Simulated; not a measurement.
Runs of the program on NbRu. The structure is cubic, space group Pm-3m (No. 221). The conventional cell has a = 3.184 Å, b = 3.184 Å, c = 3.184 Å, α = 90.00°, β = 90.00°, γ = 90.00°. Around Ru (site symmetry m-3m) lie 8 Nb at 2.76 Å. Around Nb (site symmetry m-3m) lie 8 Ru at 2.76 Å.

| task | level | potentials or basis | spin | U | cell | k mesh | cutoff (eV) | smearing | points for each segment of the path | hubbard projectors | double counting | driver | conventional | mesh quality | gap on the mesh (eV) | pressure (GPa) | relaxed volume (Å³/atom) |
| --- | --- | --- | --- | --- | --- | --- | --- | --- | --- | --- | --- | --- | --- | --- | --- | --- | --- |
| band structure | BLYP | built-in PAW | off | - | as given | 8 × 8 × 8 | 420 | fermi-dirac 0.05 eV | 14 | - | - | - | - | not flagged | none | (a) | - |
| computed Hubbard U | r2SCAN+D3(BJ)+ATM+U | built-in PAW | off | Nb d U = 6 eV, Ru d U = 5 eV | as given | 5 × 5 × 5 | 500 | fermi-dirac 0.05 eV | - | ortho-atomic | fll (the default) | - | - | coarse | - | -5.8 | - |
| relaxation of cell and atoms | LDA | built-in PAW | off | - | relaxed | 8 × 8 × 8 | 420 | fermi-dirac 0.05 eV | - | - | - | - | - | not flagged | none | 0.0 | 15.19 |
| phonons | LDA | built-in PAW | off | - | as given | 6 × 6 × 6 | 420 | fermi-dirac 0.05 eV | - | - | - | - | - | not flagged | none | - | - |
| band structure | HSE06 | built-in PAW | off | - | as given | 4 × 4 × 4 | 420 | fermi-dirac 0.05 eV | 4 | - | - | - | - | coarse | none | - | - |
| single point | LDA | built-in PAW accurate | off | - | as given | 8 × 8 × 8 | 840 | fermi-dirac 0.05 eV | - | - | - | calculator | yes | not flagged | - | -14.1 | - |
| phonons | PBEsol | built-in PAW | off | - | as given | 6 × 6 × 6 | 420 | fermi-dirac 0.05 eV | - | - | - | - | - | not flagged | none | - | - |
| band structure | HSEsol | built-in PAW | off | - | as given | 4 × 4 × 4 | 420 | fermi-dirac 0.05 eV | 4 | - | - | - | - | coarse | none | - | - |
| relaxation of cell and atoms | HSE03 | built-in PAW | off | - | relaxed | 4 × 4 × 4 | 420 | fermi-dirac 0.05 eV | - | - | - | - | - | coarse | none | - | 15.54 |
| electric field gradients | r2SCAN+rVV10 | built-in PAW earlier set | collinear, random start | - | as given | 8 × 8 × 8 | 990 | fermi-dirac 0.025 eV | - | - | - | - | - | not flagged | none | (b) | - |
| band structure | HSE06 | built-in PAW | off | - | atoms moved at random, drawn with an rms of 0.05 Å | 4 × 4 × 4 | 420 | methfessel-paxton 0.1 eV | 4 | - | - | - | - | coarse | none | - | - |
| single point | LDA | built-in PAW earlier set | off | - | as given | 8 × 8 × 8 | 840 | fermi-dirac 0.05 eV | - | - | - | - | - | not flagged | none | -14.1 | - |

Q: Estimate the missing entries.

A: (a) 7.1; (b) -5.9.

Caveats: some runs use coarse meshes; the PAW data sets come from PBE, with cores solved anew for the run's functional, which leaves a small shift of forces and pressure; the plane-wave basis is chosen anew once the cell has moved, so the energies of steps on either side of that aren't comparable (some runs); the potentials were made for another functional, which shifts forces and pressure (some runs); the U is typed as a test and isn't derived for this compound (some runs); the magnetic or orbital state may not be the lowest (some runs); pairwise dispersion overbinds metals, which lowers pressure and volume (some runs).

A k mesh can miss the band edges, and the runs leave out spin-orbit coupling on Nb, Ru.

A gap of «none» marks a metal or a gap under the smearing width.

Not every run made on this cell is shown here.

Cost: 12 timed runs behind this needed 1.3 to 78 s of wall time each (median 18 s), on 1 to 2 threads of various AMD EPYC, Arm Neoverse and Intel Xeon processors. Of these: LDA cell relaxation (2 atoms), 1.3 s on 2 threads; BLYP band structure (2 atoms), 1.8 s on 2 threads; LDA phonon run, 4.1 s on 2 threads; PBEsol phonon run, 4.2 s on 2 threads; HSEsol band structure (2 atoms), 43 s on 2 threads; HSE06 band structure (2 runs, 2 atoms), 54 to 78 s each on 2 threads. Launch command of the longest: `dft run input.yaml --threads 2 --pin off --max-ram 5632MiB --backend cpu --events-out ev --progress --plain --runs-dir out`. This isn't a like-for-like benchmark. The hosts were shared, so the times are rough. The program was a development build.
